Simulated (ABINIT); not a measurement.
# SnS2 (Berndtite-2T) (P-3m1) in ABINIT: notebook, part 2 of 2

ABINIT 10.8.3 (patched build). Earlier steps stand in the parts before.

## Step 4: Single point, LDA (cell relaxed)

run.abi reads:

```
pp_dirpath "./"
pseudos "Sn.LDA_PW-JTH_sp.xml, S.LDA_PW-JTH.xml"

acell 3*1.0 Angstrom
rprim
     3.6448220700     0.0000000000     0.0000000000
    -1.8224110400     3.1565085100     0.0000000000
     0.0000000000     0.0000000000     5.6853222900
ntypat 2
znucl 50 16
natom 3
typat 1 2 2
xred
     0.0000000000     0.0000000000     0.0000000000
     0.6666666700     0.3333333300     0.7414467900
     0.3333333300     0.6666666700     0.2585532100
chkprim 0
chksymtnons 0
tolsym 1.0e-6

ecut 20.0
pawecutdg 40.0

kptopt 1
ngkpt 6 6 4
nshiftk 1
shiftk 0.0 0.0 0.0

ixc 7

nband 12
occopt 3
tsmear 0.00183747

nstep 100
tolvrs 1.0e-9

iomode 3
prtwf 0
prtden 0
prteig 0
prtebands 0
enunit 2
prtvol 2
```

Potentials or basis: JTH PAW LDA v2.0 sp.

Started as:

```
abinit run.abi > log 2>&1
```

run.abo:

```text
.Version 10.8.3 of ABINIT
 Symmetries : space group P-3 m 1 (#164); Bravais hP (primitive hexag.)
================================================================================
 Values of the parameters that define the memory need of the present run
     intxc =       0    ionmov =       0      iscf =      17    lmnmax =      13
     lnmax =       5     mgfft =      45  mpssoang =       3    mqgrid =    3059
     natom =       3  nloc_mem =       2    nspden =       1   nspinor =       1
    nsppol =       1      nsym =      12    n1xccc =       1    ntypat =       2
    occopt =       3   xclevel =       1
       mpw =        1896          nfft =       40500          nkpt =          24
 PAW method is used; the additional fine FFT grid is defined by:
   mgfftf=        64    nfftf =    102400
================================================================================
================================================================================

--------------------------------------------------------------------------------
------------- Echo of variables that govern the present computation ------------
--------------------------------------------------------------------------------
 -outvars: echo values of preprocessed input variables --------
            acell      1.8897261259E+00  1.8897261259E+00  1.8897261259E+00 Bohr
              amu      1.18710000E+02  3.20660000E+01
          chkprim           0
      chksymtnons           0
             ecut      2.00000000E+01 Hartree
           enunit           2
              ixc           7
         kptrlatt        6    0    0      0    6    0      0    0    4
          kptrlen      4.13262929E+01
            natom           3
            nband          12
            ngfft          30      30      45
          ngfftdg          40      40      64
             nkpt          24
            nstep         100
             nsym          12
           ntypat           2
           occopt           3
        pawecutdg      4.00000000E+01 Hartree
           prtden           0
        prtebands           0
           prteig           0
           prtvol           2
            prtwf           0
            rprim      3.6448220700E+00  0.0000000000E+00  0.0000000000E+00
                      -1.8224110400E+00  3.1565085100E+00  0.0000000000E+00
                       0.0000000000E+00  0.0000000000E+00  5.6853222900E+00
          spgroup         164
           tolsym      1.00000000E-06
           tolvrs      1.00000000E-09
           tsmear      1.83747000E-03 Hartree
            typat      1  2  2
           useylm           1
           xangst      0.0000000000E+00  0.0000000000E+00  0.0000000000E+00
                       1.8224110333E+00  1.0521695033E+00  4.2153639620E+00
                      -3.3333331358E-09  2.1043390067E+00  1.4699583280E+00
            xcart      0.0000000000E+00  0.0000000000E+00  0.0000000000E+00
                       3.4438577418E+00  1.9883121993E+00  7.9658834093E+00
                      -6.2990867131E-09  3.9766243987E+00  2.7778186563E+00
             xred      0.0000000000E+00  0.0000000000E+00  0.0000000000E+00
                       6.6666666667E-01  3.3333333333E-01  7.4144679000E-01
                       3.3333333333E-01  6.6666666667E-01  2.5855321000E-01
            znucl       50.00000   16.00000

================================================================================

 chkinp: Checking input parameters for consistency.

================================================================================
[... 361 lines left out ...]
   0.22545    0.30213    0.30213    0.36337
      occupation numbers for kpt#  24
   2.00000    2.00000    2.00000    2.00000    2.00000    2.00000    2.00000    2.00000
   0.00000    0.00000    0.00000    0.00000
 Fermi (or HOMO) energy (eV) =   3.83089   Average Vxc (eV)= -10.18593
 Eigenvalues (   eV  ) for nkpt=  24  k points:
 kpt#   1, nband= 12, wtk=  0.00694, kpt=  0.0000  0.0000  0.0000 (reduced coord)
 -10.84726   -8.58551   -2.84323    2.47393    2.47393    2.65065    2.65065    3.33997
   4.75414    6.55848    8.39975    8.39975
 kpt#   2, nband= 12, wtk=  0.04167, kpt=  0.1667  0.0000  0.0000 (reduced coord)
 -10.52984   -8.40811   -2.74658    0.43840    1.60934    1.61565    2.98683    3.25502
   5.84946    7.38035    8.39715    8.82073
 kpt#   3, nband= 12, wtk=  0.04167, kpt=  0.3333  0.0000  0.0000 (reduced coord)
  -9.66268   -8.11311   -3.22868   -0.97849    0.20848    0.77357    2.59103    2.91910
   5.11976    7.59864    9.02168    9.16925
 kpt#   4, nband= 12, wtk=  0.02083, kpt=  0.5000  0.0000  0.0000 (reduced coord)
  -8.83434   -8.25396   -3.92493   -1.29051    0.15057    0.45336    1.82313    2.83688
   4.74805    7.38571    8.71640    8.91489
 kpt#   5, nband= 12, wtk=  0.04167, kpt=  0.1667  0.1667  0.0000 (reduced coord)
  -9.93269   -8.15708   -2.93476   -0.42014   -0.30448    1.83052    1.85684    2.99834
   5.69206    8.69252    8.69828    9.35006
 kpt#   6, nband= 12, wtk=  0.08333, kpt=  0.3333  0.1667  0.0000 (reduced coord)
  -8.96963   -8.08677   -3.87149   -1.02064   -0.20494    0.44339    1.66812    2.18403
[... 40 lines left out ...]
 kpt#  20, nband= 12, wtk=  0.04167, kpt=  0.3333  0.0000  0.5000 (reduced coord)
  -9.44071   -8.44966   -3.24061   -1.12663    1.01066    1.36606    1.96112    2.45455
   4.79390    7.92592    9.07077    9.75858
 kpt#  21, nband= 12, wtk=  0.02083, kpt=  0.5000  0.0000  0.5000 (reduced coord)
  -8.68191   -8.35481   -4.15382   -1.93939    0.69829    1.36211    2.25430    2.31213
   4.48297    7.63293    8.41659    9.44202
 kpt#  22, nband= 12, wtk=  0.04167, kpt=  0.1667  0.1667  0.5000 (reduced coord)
  -9.69897   -8.56077   -2.73334   -0.47322    0.45868    1.22461    2.16909    2.38620
   5.68315    8.22714    9.40141    9.40757
 kpt#  23, nband= 12, wtk=  0.08333, kpt=  0.3333  0.1667  0.5000 (reduced coord)
  -8.80137   -8.25070   -3.91320   -1.54586   -0.36207    0.48519    2.56237    2.66218
   5.43573    8.14486    8.99641    9.26419
 kpt#  24, nband= 12, wtk=  0.01389, kpt=  0.3333  0.3333  0.5000 (reduced coord)
  -8.27673   -8.27673   -4.19786   -1.19817   -1.19817   -0.68035    2.88249    2.88249
   6.13486    8.22144    8.22144    9.88777
 Total charge density [el/Bohr^3]
)     Maximum=    1.9768E-01  at reduced coord.    0.7500    0.5000    0.7969
)Next maximum=    1.9768E-01  at reduced coord.    0.2500    0.5000    0.2031
)     Minimum=   -2.0024E-01  at reduced coord.    0.3500    0.6750    0.2656
)Next minimum=   -2.0024E-01  at reduced coord.    0.6500    0.3250    0.7344
   Integrated=    1.6000E+01

--- !EnergyTerms
iteration_state     : {dtset: 1, }
comment             : Components of total free energy in Hartree
kinetic             :  1.00387452935577E+01
hartree             :  2.86322972753295E+00
xc                  : -1.16190384652857E+01
Ewald energy        : -2.28702869100565E+01
psp_core            :  1.17381114715853E+00
local_psp           : -1.15368887181205E+01
PAW spherical_terms :  7.49532458041380E+00
internal            : -2.44551033447997E+01
'-kT*entropy'       : -7.07930383686931E-08
total_energy        : -2.44551034155928E+01
total_energy_eV     : -6.65457264727104E+02
...

--- !EnergyTermsDC
iteration_state     : {dtset: 1, }
comment             : '"Double-counting" decomposition of free energy'
band_energy         : -1.14943359555484E+00
Ewald energy        : -2.28702869100565E+01
psp_core            :  1.17381114715853E+00
xc_dc               : -5.01333819455299E+00
PAW spherical_terms :  3.40414418675001E+00
internal            : -2.44551033662557E+01
'-kT*entropy'       : -7.07930383686931E-08
total_energy_dc     : -2.44551034370488E+01
total_energy_dc_eV  : -6.65457265310952E+02
...

--- !EnergyTermsWithPAWCore
iteration_state     : {dtset: 1, }
comment             : 'Components of total free energy, including PAW core contributions'
Total energy        : -6.96808235164073E+03
Total energy DC     : -6.96808235166218E+03
Total energy (eV)   : -1.89611180264299E+05
Total energy DC (eV): -1.89611180264883E+05
...

 Cartesian components of stress tensor (hartree/bohr^3)
  sigma(1 1)=  1.58190801E-06  sigma(3 2)=  0.00000000E+00
  sigma(2 2)=  1.58189941E-06  sigma(3 1)=  0.00000000E+00
  sigma(3 3)=  1.16299273E-06  sigma(2 1)=  4.21487337E-12

-Cartesian components of stress tensor (GPa)         [Pressure= -4.2433E-02 GPa]
- sigma(1 1)=  4.65413406E-02  sigma(3 2)=  0.00000000E+00
- sigma(2 2)=  4.65410874E-02  sigma(3 1)=  0.00000000E+00
- sigma(3 3)=  3.42164275E-02  sigma(2 1)=  1.24005856E-07

== END DATASET(S) ==============================================================
================================================================================

 -outvars: echo values of variables after computation  --------
            acell      1.8897261259E+00  1.8897261259E+00  1.8897261259E+00 Bohr
           etotal     -2.4455103437E+01
            fcart      3.3359739192E-27 -5.7780763062E-27 -0.0000000000E+00
                       8.3399347981E-27  8.6671144804E-27  1.7388478330E-05
                      -1.1675908717E-26 -2.8890381742E-27 -1.7388478330E-05
            rprim      3.6448220700E+00  0.0000000000E+00  0.0000000000E+00
                      -1.8224110400E+00  3.1565085100E+00  0.0000000000E+00
                       0.0000000000E+00  0.0000000000E+00  5.6853222900E+00
           strten      1.5819080145E-06  1.5818994064E-06  1.1629927334E-06
                       0.0000000000E+00  0.0000000000E+00  4.2148733681E-12
           xangst      0.0000000000E+00  0.0000000000E+00  0.0000000000E+00
                       1.8224110333E+00  1.0521695033E+00  4.2153639620E+00
                      -3.3333331358E-09  2.1043390067E+00  1.4699583280E+00
             xred      0.0000000000E+00  0.0000000000E+00  0.0000000000E+00
                       6.6666666667E-01  3.3333333333E-01  7.4144679000E-01
                       3.3333333333E-01  6.6666666667E-01  2.5855321000E-01
 Calculation completed.
```

Hardware: 1 thread of Arm Neoverse V1, shared host.

Results:

```yaml
Free_energy: -665.4573 eV
Pressure: 0.0 GPa
Band_gap_on_the_k_mesh: 1.04 eV, indirect (least direct gap 1.41 eV)
Valence_electrons_inside_the_program's_atomic_spheres: Sn 2.60; S 3.55
```

Caveat: spin-orbit coupling is left out, which moves the levels of the heavy elements; this set keeps more shells in the core, which shifts pressures and gaps. A k mesh can miss the band edges.
